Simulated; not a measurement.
# ZrO2: In on a Zr site, part 3 of 4

What does In on a Zr site do to the electrons of ZrO2? The defect is relaxed in a supercell and its densities are compared with the perfect crystal's.

DFT PBE, scalar-relativistic, plane waves, PAW.

## Step 4: The neutral defect

Input file input.yaml:

```yaml
crystal:
  lattice:
    - [4.300938, -5.2023, 5.255159]
    - [-4.300938, -5.2023, -5.255159]
    - [5.996462, 5.2023, -5.255159]
  atoms:
    - { symbol: In, position: [0.1210971718, 0.8816644663, 0.0335944452], spin: 0.2 }
    - { symbol: Zr, position: [0.1192784304, 0.3752123387, 0.5328088188] }
    - { symbol: Zr, position: [0.6183616937, 0.3737031664, 0.0344785258] }
    - { symbol: Zr, position: [0.619031977, 0.8750535315, 0.5354088243] }
    - { symbol: Zr, position: [0.593388682, 0.5845927553, 0.7176509724] }
    - { symbol: Zr, position: [0.5898825356, 0.0831352705, 0.2158762169] }
    - { symbol: Zr, position: [0.0892002876, 0.0848575208, 0.7143857954] }
    - { symbol: Zr, position: [0.0911828513, 0.5873995215, 0.2139862918] }
    - { symbol: Zr, position: [0.380973704, 0.1246590498, 0.4649245235] }
    - { symbol: Zr, position: [0.3806263967, 0.624625232, 0.9658694086] }
    - { symbol: Zr, position: [0.882146642, 0.6260491584, 0.4650661957] }
    - { symbol: Zr, position: [0.881068072, 0.1276569057, 0.9656882012] }
    - { symbol: Zr, position: [0.911190315, 0.4178212796, 0.7842009867] }
    - { symbol: Zr, position: [0.9110123804, 0.9159047197, 0.2833845815] }
    - { symbol: Zr, position: [0.4088416206, 0.9146507265, 0.7850886554] }
    - { symbol: Zr, position: [0.4109073497, 0.4166093541, 0.2854506468] }
    - { symbol: O, position: [0.3498999267, 0.8795437521, 0.9843689698], spin: 0.2 }
    - { symbol: O, position: [0.3461149824, 0.3822459608, 0.4846226177] }
    - { symbol: O, position: [0.8448734629, 0.3807191614, 0.9846210979] }
    - { symbol: O, position: [0.8452013155, 0.8811711713, 0.4835422894] }
    - { symbol: O, position: [0.1496276841, 0.8626215639, 0.2708537125], spin: 0.2 }
    - { symbol: O, position: [0.1471153646, 0.3605241757, 0.7630612575] }
    - { symbol: O, position: [0.6505615724, 0.3623852333, 0.2666778355] }
    - { symbol: O, position: [0.6464738709, 0.8613443579, 0.7661355928] }
    - { symbol: O, position: [0.155049155, 0.1194276731, 0.5148889] }
    - { symbol: O, position: [0.1565619378, 0.6076268695, 0.0156708826] }
    - { symbol: O, position: [0.6556574263, 0.619207403, 0.5161791233] }
    - { symbol: O, position: [0.6532895583, 0.1186958926, 0.0156641139] }
    - { symbol: O, position: [0.3611030113, 0.1447395976, 0.2390516657], spin: 0.2 }
    - { symbol: O, position: [0.352799698, 0.6381642543, 0.733893303] }
    - { symbol: O, position: [0.8525083976, 0.6386834662, 0.2331339272] }
    - { symbol: O, position: [0.8499254417, 0.1405207278, 0.7316870314] }
    - { symbol: O, position: [0.8639888312, 0.6557737895, 0.8630148575], spin: 0.2 }
    - { symbol: O, position: [0.8672567318, 0.1625910384, 0.3656542909] }
    - { symbol: O, position: [0.3665922973, 0.1618031911, 0.8639575937] }
    - { symbol: O, position: [0.3680635736, 0.6628159765, 0.3654163548] }
    - { symbol: O, position: [0.5463229774, 0.5011248303, 0.8853055407] }
    - { symbol: O, position: [0.5490776268, 0.0026724461, 0.386803391] }
    - { symbol: O, position: [0.0413412524, 0.0077741996, 0.8799043168], spin: 0.2 }
    - { symbol: O, position: [0.0493485281, 0.5049019494, 0.3855273165] }
    - { symbol: O, position: [0.6324051227, 0.3372974336, 0.6347765176] }
    - { symbol: O, position: [0.6325716047, 0.8363083832, 0.1375989979] }
    - { symbol: O, position: [0.1327509727, 0.8383327169, 0.6359542919] }
    - { symbol: O, position: [0.1336511583, 0.3379155995, 0.1379503264] }
    - { symbol: O, position: [0.9526953887, 0.4972294917, 0.6128361709] }
    - { symbol: O, position: [0.9463520949, 1.0029376802, 0.1169033997], spin: 0.2 }
    - { symbol: O, position: [0.4522852858, 0.9973656657, 0.6150082294] }
    - { symbol: O, position: [0.4531652999, 0.4959159766, 0.114879941] }
magnetization:
  spin_polarized: true
basis:
  ecutwfc: 420
  fft_grid_basis: typed
kpoints:
  mp_grid: { grid: [2, 2, 2] }
hamiltonian:
  xc: pbe
  pseudopotentials: { kind: paw }
scf:
  occupations: { method: gaussian, width: 0.05 }
output:
  forces: true
  stress: false
  eigenvalues: true
  bader: true
  write_density: true
  volumetric_format: npy
  populations: true
```

On the command line:

```sh
dft run input.yaml --threads 4 --pin off --max-ram 10240MiB --backend cpu --events-out ev --progress --plain --runs-dir out
```

The program printed:

```text
Warning: RAYON_NUM_THREADS=4 ignored (pool sized by the plan → 4); use --threads N
Engine: dft, x86_64-unknown-linux-gnu
Pseudopotentials: kind: paw
Pseudopotential: In, paw, valence charge 13, recommended cutoff 420 eV (normal), In.paw
Pseudopotential: Zr, paw, valence charge 12, recommended cutoff 420 eV (normal), Zr.paw
Pseudopotential: O, paw, valence charge 6, recommended cutoff 420 eV (normal), O.paw
Functional definition: PBE
  parameter kappa = 0.804
  parameter beta = 0.06672455060314922
  exchange = pbe_x(kappa = kappa, mu = beta*pi^2/3)
  correlation = pbe_c(beta = beta)
Crystal: 48 atoms, lattice volume = 563.039 Å³
Basis set: ecut = 420 eV, 11017 PW (Γ), exchange–correlation on 120×120×128 points (8 copies of the dense FFT grid, shifted against one another)
Bands: 242, of which v1, the nominal top of the filled ones, is band 193 counted from 1 (192 counted from 0)
Symmetry: 1 space group operations
Space group: P1 (ITA 1), of the structure as read, at distance tolerance 8.3e-5 Å
Magnetic group: BNS 1.1 (UNI 1), of the structure as read, at distance tolerance 8.3e-5 Å
k-points: 8
Non-local potential: In, projectors of the file, l = 0: 2, l = 1: 2, l = 2: 2, l = 3: 2
Non-local potential: Zr, projectors of the file, l = 0: 3, l = 1: 2, l = 2: 2, l = 3: 2
Non-local potential: O, projectors of the file, l = 0: 2, l = 1: 2, l = 2: 1
PAW form: soft (Blöchl's): semilocal exchange-correlation on the pseudo side does not see the compensation charge
PAW one-centre angular grid: In, 590 points (default); XC on 64 Gauss nodes
PAW one-centre angular grid: Zr, 590 points (default); XC on 64 Gauss nodes
PAW one-centre angular grid: O, 110 points (default); XC on 64 Gauss nodes
Initial density: superposition of atomic densities (chi_scale 0.1, normalization cell, long waves kept (reshape's long-wave potential 0.05 eV rms))
Starting moments: Σ|m| = 1.4 μB on 7 of 48 sites
Initial wavefunctions: pseudopotential atomic-orbital guess
Functional: x = pbe(κ = 0.804, μ = 0.2195149727645171), c = pbe(β = 0.06672455060314922)
SCF iter   1: F=—  HF=-86583.308568 eV  |F-HF|=—  |Δ(HF+E_count)|=         —  Δρ=3.17e-2 (↑3.10e-2 ↓3.17e-2)  dr2=2.75e1  dr2_m=1.39e-1  M=1.000 μB ∫|m|=1.110 μB  β_m=0.30  ethr=3.10e-3  ⟨swp⟩=4.7  Hψ=14424  notcnv=0  defer=187
Mixer restart at iter 1: flushing history
preconditioner: auto → Kerker (q_TF=auto, 2.561 Å⁻¹)  [metal: Δε(μ)=0.007 eV  Ē_g=16.564 eV  σ=0.050 eV  W_gap=0.08  n_scr=160 (ndim 8)  ℏωp=29.5 eV  f_vac=0.000  D(μ)=13.87/eV (n_scr^D=86)]
spin=Collinear: Kerker preconditioning applied to the charge; magnetization (m = ρ↑ − ρ↓) channel mixes plain (no charge-response kernel on spin).
SCF iter   2: F=—  HF=-86583.080235 eV  |F-HF|=—  |Δ(HF+E_count)|=   2.28e-1  Δρ=2.22e-2 (↑2.15e-2 ↓2.22e-2)  dr2=1.35e1  dr2_m=7.49e-2  M=1.000 μB ∫|m|=1.099 μB  β_m=0.57  ethr=3.10e-3  ⟨swp⟩=2.0  Hψ=4586  notcnv=0  defer=662
[... 17 lines left out ...]
SCF iter  20: F=—  HF=-86590.410261 eV  |F-HF|=—  |Δ(HF+E_count)|=   4.90e-8  Δρ=1.88e-6 (↑1.63e-6 ↓1.88e-6)  dr2=7.38e-8  dr2_m=3.72e-9  M=0.001 μB ∫|m|=0.001 μB  β_m=0.95  ethr=3.03e-11  ⟨swp⟩=2.0  Hψ=5732  notcnv=0  defer=666
SCF iter  21: F=—  HF=-86590.410261 eV  |F-HF|=—  |Δ(HF+E_count)|=   1.13e-8  Δρ=1.39e-6 (↑1.39e-6 ↓1.21e-6)  dr2=4.45e-8  dr2_m=9.11e-10  M=0.000 μB ∫|m|=0.001 μB  β_m=0.92  ethr=1.92e-11  ⟨swp⟩=9.6  Hψ=16067  notcnv=0
SCF iter  22: F=-86590.410261 eV  HF=-86590.410261 eV  |F-HF|=3.62e-9  |Δ(HF+E_count)|=   1.24e-9  Δρ=7.01e-7 (↑7.01e-7 ↓5.28e-7)  dr2=9.27e-9  dr2_m=3.49e-10  M=0.000 μB ∫|m|=0.000 μB  ethr=1.16e-11  ⟨swp⟩=2.3  Hψ=6832  notcnv=0
SCF 1 converged in 22 iterations: F = -86590.410261 eV  dr2 = 9.27e-9
WARN: the starting moments were not kept: the SCF closed with an absolute magnetisation of 3.4e-4 μB, where they sum to 1.4 μB in size (7 sites). That is at most 0.1 of that sum. Measured as dr2_m measures the in/out step, that magnetisation stands 1.0e-8 eV from none, at or under the dr2_threshold of 1.0e-7 eV: it is no larger than a step whose dr2_m would equal this threshold. The system may hold no moment; this SCF shows only that its start led to no more than that. To try another start: raise the starting moments (crystal.atoms[].spin, magnetization.per_species, magnetization.initial_magnetization, or on a non-collinear deck that types none of these the spinor_matrix: blocks that start its atoms; where the total moment is fixed, keep their sum and leave initial_magnetization as it is; typed ones take the place of any that the run laid by itself, positive ones on a crystal's lanthanoids without a Hubbard term where scf.initial_density.shell_occupations: [] is typed) or, if the notice of its spin-set hold's release reads "site moments contracting" or "site moments show no strong build", lengthen the hold (scf.mixing.spin_hold: { on: { confirm: 4 } }). Each may lead to a state that holds a moment. A second SCF, from the converged charge density, with the starting moments and any scf.initial_density.shell_occupations laid on it anew, would have followed, and was not run: the deck does not ask for one (magnetization.retry_lost_moments is false, the default). To let it run, set magnetization.retry_lost_moments: true and run the deck again, where that key's refused combinations let it; where memory then withholds it, that run's warning says so.
SCF converged after 22 iterations
Magnetization: 0.0003 μB (192.5001 up, 192.4999 down)
Absolute magnetization: 0.0003 μB (∫|ρ↑−ρ↓|, with the PAW one-centre terms)
Spin contamination: 0.0000 ħ² per cell (⟨S²⟩ above its minimum at these occupations)
Per-site moments (μB) at R_I (Å): [(-1.0757203360579227e-7, 0.8675755846966304), (-6.997168373223751e-7, 0.8472812714674635), (-9.404768725572508e-7, 0.8476658554836451), (-6.905859742277191e-7, 0.8462845949819144), (-8.598808447847323e-7, 0.8368256369110844), (-8.725325885345905e-7, 0.8469640034474606), (-9.421567433407499e-7, 0.8298057969760857), (-8.012479653647544e-7, 0.8544553242337931), (-5.749531482716084e-7, 0.8476040913866795), (-1.1001597251239842e-6, 0.8484222970945214), (-5.341578768038861e-7, 0.846169858782162), (-1.4000331979024075e-6, 0.8468285694890093), (-6.391474627482814e-7, 0.8475261511544981), (-1.2479901878149548e-6, 0.8364638729781237), (-6.086947927422032e-7, 0.8514725505174355), (-1.062817878345749e-6, 0.845331661236608), (1.4099668423238872e-6, 0.8899612059831488), (1.5361326209353755e-6, 0.8815685409141404), (1.0668132652141052e-6, 0.8840563962155011), (1.6920351820349994e-6, 0.8876846223773385), (2.194542371398346e-6, 0.8741929003745551), (1.9832786163783434e-6, 0.8820874791652528), (9.075549079202364e-7, 0.8914277937359479), (1.693520426901224e-6, 0.8883970513618826), (1.151871787361715e-6, 0.8831596775241352), (1.8127566937075209e-6, 0.8713654999854836), (1.0986613539814086e-6, 0.8867887182213132), (9.801514474516842e-7, 0.8877438209351501), (1.070764212315407e-6, 0.8749831552274769), (9.130647797775602e-7, 0.8838379000487672), (1.2554193511195512e-6, 0.8858935852768884), (2.3358627808736925e-6, 0.8831273984896184), (1.9836885929840422e-5, 0.8368256369110844), (1.387249667331608e-5, 0.8472812714674635), (1.6465374671020973e-5, 0.8476658554836451), (1.1035454816973839e-5, 0.8462845949819144), (1.5734377765881228e-5, 0.8486064472063587), (1.368626926228546e-5, 0.8469640034474606), (2.0123234504079282e-5, 0.8298057969760857), (1.1955512458789662e-5, 0.8523251037901785), (9.514448425561685e-6, 0.8476040913866795), (2.2434430256981643e-5, 0.8484222970945214), (8.444859914610871e-6, 0.846169858782162), (2.548565341766472e-5, 0.84815448065434), (9.436353920537683e-6, 0.8475261511544981), (2.8076166345079174e-5, 0.8364638729781237), (9.05802188838991e-6, 0.8514725505174355), (1.8160419947687585e-5, 0.845331661236608)]
Free energy (F): -86590.410261 eV
Harris-Foulkes:  -86590.410261 eV  (|F-HF|=3.62e-9)
Internal energy: -86590.397131 eV  (E = F + TS)
E sigma→0 (E₀):  -86590.403696 eV
Entropy (-TS):   -0.013130 eV (-0.274 meV/atom)
Fermi energy:    10.249242 eV
--- Per-component energies (eV) ---
  E_band       = -1355.882596
  E_kinetic    = 10915.953003
  E_local      = -20662.840635  (includes V_loc(G=0)·N_el)
  E_nonlocal   = 3040.816166
  E_hartree    = 7005.908404
  E_xc         = -5038.389686
  E_vxc        = -6024.875500  (∫ρ·V_xc dr)
  E_paw        = -53512.717652  (= ΣΔE_a)
  E_vpaw       = -2636.831020  (= ΣTr[D̂ρ^β])
  E_aug_tail   = 0.079585  (compensation charges beyond the density's cutoff)
  E_ewald      = -28339.206316
  E_smearing   = -0.013130  (= −TS)
  E_closure    = 0.000000  (closes the sum)
  Σ components = -86590.410261   (vs F -86590.410261, Δ=0.00e0)
--- Forces (eV/Å), atoms counted from 1 ---
  atom   1  In     0.01687054     0.03555395     0.01030633
  atom   2  Zr    -0.01283071     0.00504599    -0.00982151
  atom   3  Zr    -0.02092173    -0.00878977     0.02253272
  atom   4  Zr    -0.01493341    -0.00636308    -0.01405915
  atom   5  Zr     0.03337585     0.00649207     0.00588752
  atom   6  Zr     0.02178769     0.00524848    -0.01039789
  atom   7  Zr     0.03247864     0.02415267    -0.03298946
  atom   8  Zr     0.02223875     0.00171389     0.03787849
  atom   9  Zr     0.01660490    -0.02539530     0.00066419
  atom  10  Zr    -0.00196477     0.02078177     0.00603847
  atom  11  Zr     0.03251538     0.00309012     0.00557047
  atom  12  Zr    -0.01618080     0.00115474    -0.00109551
  atom  13  Zr    -0.02453254     0.01352043    -0.00965030
  atom  14  Zr    -0.03796789    -0.02596587    -0.01390540
  atom  15  Zr    -0.01003658    -0.01065123     0.00786133
  atom  16  Zr    -0.01304872     0.01781458     0.01276219
  atom  17  O      0.01558667    -0.01669571     0.02605492
  atom  18  O      0.00285279     0.00799314     0.00309505
  atom  19  O     -0.00319500     0.00368849    -0.01297941
  atom  20  O     -0.00516388     0.01251773     0.00527865
  atom  21  O     -0.00184856     0.00822944    -0.00672136
  atom  22  O      0.00135497    -0.00467984     0.00708643
  atom  23  O     -0.01238102    -0.00205812    -0.00554158
  atom  24  O     -0.01552313     0.00728896    -0.00308115
  atom  25  O     -0.00727012    -0.00770451     0.00583209
  atom  26  O     -0.00152612    -0.00910544    -0.00951237
  atom  27  O     -0.00455014    -0.00934301     0.00108491
  atom  28  O     -0.00819136     0.00637702    -0.00783735
  atom  29  O      0.00039939    -0.00721022    -0.01185628
  atom  30  O      0.00139330    -0.00670584     0.00083831
  atom  31  O      0.00190732    -0.00872937    -0.00367718
  atom  32  O     -0.00468316    -0.00003354     0.00310749
  atom  33  O     -0.00211889     0.00846181    -0.00722032
  atom  34  O      0.00658394     0.01042350     0.00231476
  atom  35  O      0.01127514    -0.00037999     0.00157111
  atom  36  O      0.01277827    -0.00185804     0.00087992
  atom  37  O     -0.00803578     0.00212103    -0.00906704
  atom  38  O     -0.00564676     0.01157677     0.00541992
  atom  39  O     -0.03444266    -0.02695084    -0.00161889
  atom  40  O     -0.00404887     0.00881765    -0.00204215
  atom  41  O     -0.00898743    -0.00202772    -0.00882914
  atom  42  O      0.01440574    -0.01995264    -0.00570847
  atom  43  O     -0.01046664    -0.00476092     0.00610242
  atom  44  O      0.01197064    -0.01387746    -0.00581140
  atom  45  O     -0.00861502    -0.01798317     0.00225333
  atom  46  O      0.02418158     0.01824106     0.00000176
  atom  47  O      0.00862934    -0.00187976     0.00197722
  atom  48  O      0.00989336    -0.00119795     0.01101545
  max |Σ_I F_I| component: 2.75e-5 eV/Å
--- Band table (eV; the first three rows and the last of 16) ---
[... 4 lines left out ...]
--- Löwdin populations: 48 sites ---
  site symbol       q [e]    m [muB]
     0     In     11.9061    -0.0000
     1     Zr     10.5632    -0.0000
     2     Zr     10.5656    -0.0000
     3     Zr     10.5648    -0.0000
     4     Zr     10.5634    -0.0000
     5     Zr     10.5457    -0.0000
     6     Zr     10.5672    -0.0000
     7     Zr     10.5463    -0.0000
     8     Zr     10.5494    -0.0000
     9     Zr     10.5556    -0.0000
    10     Zr     10.5628    -0.0000
    11     Zr     10.5552    -0.0000
    12     Zr     10.5563    -0.0000
    13     Zr     10.5591    -0.0000
    14     Zr     10.5569    -0.0000
    15     Zr     10.5614    -0.0000
    16      O      6.6993     0.0000
    17      O      6.6887     0.0000
    18      O      6.6846     0.0000
    19      O      6.6881     0.0000
    20      O      6.7052     0.0000
    21      O      6.6845     0.0000
    22      O      6.6885     0.0000
    23      O      6.6881     0.0000
    24      O      6.6865     0.0000
    25      O      6.6882     0.0000
    26      O      6.6881     0.0000
    27      O      6.6861     0.0000
    28      O      6.6858     0.0000
    29      O      6.6898     0.0000
    30      O      6.6855     0.0000
    31      O      6.6876     0.0000
    32      O      6.6520     0.0000
    33      O      6.6272     0.0000
    34      O      6.6312     0.0000
    35      O      6.6319     0.0000
    36      O      6.6300     0.0000
    37      O      6.6239     0.0000
    38      O      6.6489     0.0000
    39      O      6.6347     0.0000
    40      O      6.6320     0.0000
    41      O      6.6276     0.0000
    42      O      6.6292     0.0000
    43      O      6.6236     0.0000
    44      O      6.6274     0.0000
    45      O      6.6366     0.0000
    46      O      6.6337     0.0000
    47      O      6.6291     0.0000
  spilling = 0.004097 (of n_electrons = 385.000000)
--- Bader charges: 48 sites ---
  site symbol  charge [e]  shift [e]    m [muB]
     0     In      1.9361     0.0007     0.0000
     1     Zr      2.5926     0.0002     0.0000
     2     Zr      2.5909     0.0002     0.0000
     3     Zr      2.5912     0.0002     0.0000
     4     Zr      2.5862     0.0003     0.0000
     5     Zr      2.5950     0.0002     0.0000
     6     Zr      2.5854     0.0003     0.0000
     7     Zr      2.5985     0.0001     0.0000
     8     Zr      2.5956     0.0002     0.0000
     9     Zr      2.5907     0.0002     0.0000
    10     Zr      2.5920     0.0002     0.0000
    11     Zr      2.5911     0.0002     0.0000
    12     Zr      2.5906     0.0002     0.0000
    13     Zr      2.5869     0.0002     0.0000
    14     Zr      2.5931     0.0002     0.0000
    15     Zr      2.5902     0.0002     0.0000
    16      O     -1.2922     0.0000     0.0000
    17      O     -1.3201     0.0003     0.0000
    18      O     -1.3187     0.0003     0.0000
    19      O     -1.3199     0.0003     0.0000
    20      O     -1.3025     0.0002     0.0000
    21      O     -1.3172     0.0002     0.0000
    22      O     -1.3181     0.0003     0.0000
    23      O     -1.3209     0.0003     0.0000
    24      O     -1.3192     0.0002     0.0000
    25      O     -1.3002     0.0003     0.0000
    26      O     -1.3212     0.0003     0.0000
    27      O     -1.3190     0.0003     0.0000
    28      O     -1.2965     0.0002     0.0000
    29      O     -1.3201     0.0003     0.0000
    30      O     -1.3183     0.0003     0.0000
    31      O     -1.3168     0.0003     0.0000
    32      O     -1.2124     0.0009     0.0000
    33      O     -1.2383     0.0004     0.0000
    34      O     -1.2437     0.0004     0.0000
    35      O     -1.2454     0.0004     0.0000
    36      O     -1.2434     0.0004     0.0000
    37      O     -1.2382     0.0004     0.0000
    38      O     -1.2136     0.0012     0.0000
    39      O     -1.2459     0.0004     0.0000
    40      O     -1.2443     0.0004     0.0000
    41      O     -1.2392     0.0004     0.0000
    42      O     -1.2450     0.0004     0.0000
    43      O     -1.2325     0.0004     0.0000
    44      O     -1.2422     0.0004     0.0000
    45      O     -1.2125     0.0005     0.0000
    46      O     -1.2445     0.0004     0.0000
    47      O     -1.2441     0.0004     0.0000
  estimated error of the sums over rays = 3.9e-4 e
```

Wall time 2 min (4 threads of AMD EPYC 9R45 (Zen 5), shared host); peak memory 3.8 GiB.

Density of the defect cell less that of the perfect one in a lattice plane of the grid's cell (edges 8.55 and 9.52 Å, at 0.875 of the third edge), which holds In and Zr and O.

Ten even steps from ' ' (-0.43 e/Å³) to '@' (7.14 e/Å³):
```
                                            
                                            
                                            
                                            
                                            
                                            
                                            
                                            
                                            
                                            
                                            
                                            
                                            
      ....                                  
                                            
                                            
                                            
                                            
    **@@::                                  
  ..**==          ..                        
```
Columns run along the first of these edges and rows up along the second, over one cell in 22 and 20 even steps from the bottom left corner. Atoms in the plane (fractional): In at (0.12, 0.03), Zr at (0.62, 0.54), O at (0.35, 0.98), O at (0.85, 0.48), O at (0.15, 0.27), O at (0.65, 0.77).

(Continued in part 4 of 4.)
